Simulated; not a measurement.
**Relaxation of SrPd5**

Method: DFT PBEsol, scalar-relativistic, plane waves, PAW. (420 eV cutoff, 12×12×8 k-mesh, Gaussian smearing of 0.10 eV, no spin polarisation)

What was changed: relaxed at 30 GPa.

Other phases may be more stable at this pressure.

Command:

```bash
dft run input.yaml --threads 1 --pin off --max-ram 2560MiB --backend cpu --events-out ev --progress --plain --runs-dir out
```

Input:

```yaml
crystal:
  lattice:
    - [5.0574993262, 0.0, 0.0]
    - [-2.5287496631, 4.3799228961, 0.0]
    - [0.0, 0.0, 4.1636435282]
  atoms:
    - { symbol: Sr, position: [0.0, 0.0, 0.0] }
    - { symbol: Pd, position: [0.3333333333, 0.6666666667, 0.0] }
    - { symbol: Pd, position: [0.6666666667, 0.3333333333, 0.0] }
    - { symbol: Pd, position: [0.5, 0.0, 0.5] }
    - { symbol: Pd, position: [0.5, 0.5, 0.5] }
    - { symbol: Pd, position: [0.0, 0.5, 0.5] }
basis:
  ecutwfc: 420
kpoints:
  mp_grid: { grid: [12, 12, 8] }
hamiltonian:
  xc: pbesol
scf:
  occupations: { method: gaussian, width: 0.1 }
output:
  forces: true
  stress: true
  eigenvalues: true
relax:
  adjacent_minimum: "off"
  f_tol: 0.008
  max_steps: 50
  cell: { stress_tol: 0.08, p_target: 30.0 }
```

F is the free energy. Steps run on the plane waves of an earlier cell, but the last one, and at times one on the way, on a freshly chosen basis, so a repeated geometry can differ a little in energy. The relaxation lowers the enthalpy F + PV at the target pressure, so F itself can rise.

Steps:

| step | F − F(1) (eV) | largest force component (eV/Å) | V (Å³/atom) | P (GPa) |
| --- | --- | --- | --- | --- |
| 1 | 0.0000 | 0.000 | 15.372 | 31.75 |
| 2 | -0.1985 | 0.000 | 15.545 | 28.54 |
| 3 | -0.1108 | 0.000 | 15.465 | 29.91 |
| 4 | -0.1047 | 0.000 | 15.459 | 30.00 |
| 5 | -0.1048 | 0.000 | 15.459 | 30.00 |

Relaxed structure:

```cif
data_structure
_symmetry_space_group_name_H-M 'P 1'
_symmetry_Int_Tables_number 1
_cell_length_a 5.0524
_cell_length_b 5.0524
_cell_length_c 4.1958
_cell_angle_alpha 90.000
_cell_angle_beta 90.000
_cell_angle_gamma 120.000
_cell_volume 92.75
loop_
_atom_site_label
_atom_site_type_symbol
_atom_site_fract_x
_atom_site_fract_y
_atom_site_fract_z
_atom_site_occupancy
Sr1 Sr 0.00000 0.00000 0.00000 1
Pd1 Pd 0.33333 0.66667 0.00000 1
Pd2 Pd 0.66667 0.33333 0.00000 1
Pd3 Pd 0.50000 0.00000 0.50000 1
Pd4 Pd 0.50000 0.50000 0.50000 1
Pd5 Pd 0.00000 0.50000 0.50000 1
```

Symmetry: P6/mmm, No. 191, hexagonal system. The conventional cell has a = 5.052 Å, b = 5.052 Å, c = 4.196 Å, α = 90.00°, β = 90.00°, γ = 120.00°. Sr (site symmetry 6/mmm) is surrounded by 18 Pd at 2.92 to 3.28 Å. Around Pd (site symmetry -6m2) lie 9 Pd at 2.56 to 2.92 Å and 3 Sr at 2.92 Å. Around Pd (site symmetry mmm) lie 8 Pd at 2.53 to 2.56 Å.

The run converged. It took 2.2 min on 1 thread of Intel(R) Xeon(R) Platinum 8259CL CPU @ 2.50GHz (Skylake/Cascade Lake) (shared host), peak memory 0.68 GiB.